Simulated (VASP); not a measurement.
# Relaxation of the atoms: force threshold below the noise of the forces

The loose EDIFF and the low precision leave more noise in the forces than EDIFFG allows.

Each of these inputs has this fault, where another one for the same material works. The last column compares the two results.

| Material | Functional | What happens |
|---|---|---|
| PbS, P1 (no. 1) | PBE | not done after 30 ionic steps |
| Bi₂Se₃, P1 (no. 1) | PBEsol | not done after 30 ionic steps |
| Tl, slab | PBEsol | not done after 30 ionic steps |
| P, sheet | PBE | not done after 30 ionic steps |
| H₂Te, molecule in box | revPBE | not done after 30 ionic steps |
| BN, sheet | LDA | not done after 30 ionic steps |
| MoS₂, P1 (no. 1) | PBE | not done after 30 ionic steps |
| MgO, I4mm (no. 107) | r2SCAN | little changes: energy within 2 meV/atom; shortest distances from each atom, periodic images included within 0.005 Å |

The input for PbS that works:

INCAR:
```
SYSTEM = PbS
GGA      = PE             ! functional
ISMEAR   = 0              ! smearing method
SIGMA    = 0.03           ! smearing width, eV
LWAVE    = .False.        ! write WAVECAR
LCHARG   = .False.        ! write CHGCAR
ISIF     = 2              ! what is computed and relaxed
NSW      = 120            ! ionic steps
PREC     = Accurate       ! precision mode
LASPH    = .True.         ! aspherical terms in the spheres
LREAL    = .False.        ! projectors in reciprocal space
ALGO     = Normal         ! electronic algorithm
EDIFF    = 1E-6           ! SCF threshold, eV
NELM     = 120            ! most SCF steps
GGA_COMPAT= .False.      
IBRION   = 2              ! ionic algorithm
EDIFFG   = -0.01          ! ionic threshold
NELMIN   = 4            
ENCUT    = 340            ! plane-wave cutoff, eV
EFERMI   = MIDGAP       
KPAR     = 4             
```

KPOINTS:
```
Automatic mesh
0
Gamma
  4 4 3
  0 0 0
```

POSCAR:
```
PbS
1.0
    2.0799526950     -5.9912968650      0.0000000000
    2.0799526950      5.9912968650      0.0000000000
    0.0000000000      0.0000000000      4.2793209400
Pb S
2 2
Direct
    0.1411160000      0.8759380000      0.2549530000
    0.8922160000      0.1540260000      0.7715080000
    0.3618410000      0.6436750000      0.2581790000
    0.6458950000      0.3530470000      0.7597900000
```

Commands:
```
cat potpaw_PBE.64/Pb_d/POTCAR potpaw_PBE.64/S/POTCAR > POTCAR
mpirun -np 4 vasp_std > vasp.out
```

Changes against the working input:
```
- PREC = Accurate
- EDIFF = 1e-06
- EDIFFG = -0.01
- NELMIN = 4
+ PREC = Low
+ EDIFF = 0.001
+ EDIFFG = -0.0001
```

The faulty run was also given a lower NELM and NSW, to keep it short.

Cost: 24 timed runs behind this (inputs of 2 to 5 atoms; 7 unconverged or failed) lasted 19 s to 4.3 h of wall time each (median 92 s), on 1 to 8 MPI ranks of various AMD EPYC and Intel Xeon processors. For example: r2SCAN relaxation (3 runs, 2 atoms), 29 s to 17 min each on 8 MPI ranks; LDA relaxation (2 runs, 2 atoms), 81 s to 31 min each on 4 MPI ranks; PBE relaxation (6 runs, 3 to 4 atoms), 27 s to 86 min each on 1 to 4 MPI ranks; revPBE relaxation (2 runs, 3 atoms), 1.9 to 44 min each on one MPI rank; PBEsol relaxation (4 runs, 4 to 5 atoms), 89 s to 4.3 h each on 8 MPI ranks. This isn't a like-for-like benchmark. The hosts were shared, so the times are rough.
